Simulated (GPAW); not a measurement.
Crystal: BiBrO.

```
CELL_PARAMETERS angstrom
3.91600 0.00000 0.00000
0.00000 3.91600 0.00000
0.00000 0.00000 8.07700
ATOMIC_POSITIONS crystal
Bi 0.50000 0.00000 0.84600
Bi 0.00000 0.50000 0.15400
Br 0.50000 0.00000 0.34700
Br 0.00000 0.50000 0.65300
O 0.50000 0.50000 0.00000
O 0.00000 0.00000 0.00000
```

- Program: GPAW 26.7.0
- Task: relaxation of cell and atoms
- Functional: LDA
- Potentials or basis: the program's PAW data sets (release 1.2.1) made for this functional
- Cutoff: 800 eV
- Basis: pw
- k mesh: 4 × 4 × 2
- Occupations: fermi-dirac, width 0.05 eV
- Spin: no spin polarisation

At the start: pressure -2.9 GPa; volume 20.64 Å³/atom.

Task: Where does the relaxation end?

Result: Over 7 steps the energy falls by 6.5 meV/atom and the volume is 19.92 Å³/atom (-3.5 %); space group P4/nmm (No. 129, to 0.05 Å).

The path:
| step | energy change (eV) | largest force (eV/Å) | pressure (GPa) | volume (Å³) |
| --- | --- | --- | --- | --- |
| 1 | 0.0000 | 0.1955 | -2.87 | 123.86 |
| 2 | -0.0068 | 0.1789 | -2.58 | 123.53 |
| 3 | -0.0331 | 0.2629 | -0.12 | 120.83 |
| 4 | -0.0348 | 0.2077 | -0.13 | 120.72 |
| 5 | -0.0375 | 0.0546 | -0.15 | 120.31 |
| 6 | -0.0376 | 0.0530 | -0.16 | 120.29 |
| 7 | -0.0390 | 0.0125 | -0.05 | 119.53 |

Final structure:
```
Bi Br O
1.0
     3.86665    0.00000    0.00000
     0.00000    3.86665    0.00000
     0.00000    0.00000    7.99459
Bi Br O
2 2 2
Direct
  0.50000 0.00000 0.84393
  0.00000 0.50000 0.15607
  0.50000 0.00000 0.34628
  0.00000 0.50000 0.65372
  0.50000 0.50000 0.00000
  0.00000 0.00000 0.00000
```

Caveat: the k mesh is coarse; the real-space grid changes only in steps as the cell moves.

Timing: the LDA cell relaxation behind this (6 atoms in its input) took 15 min of wall time on one thread of Arm Neoverse N1. The host was shared with other jobs, which can slow a run.
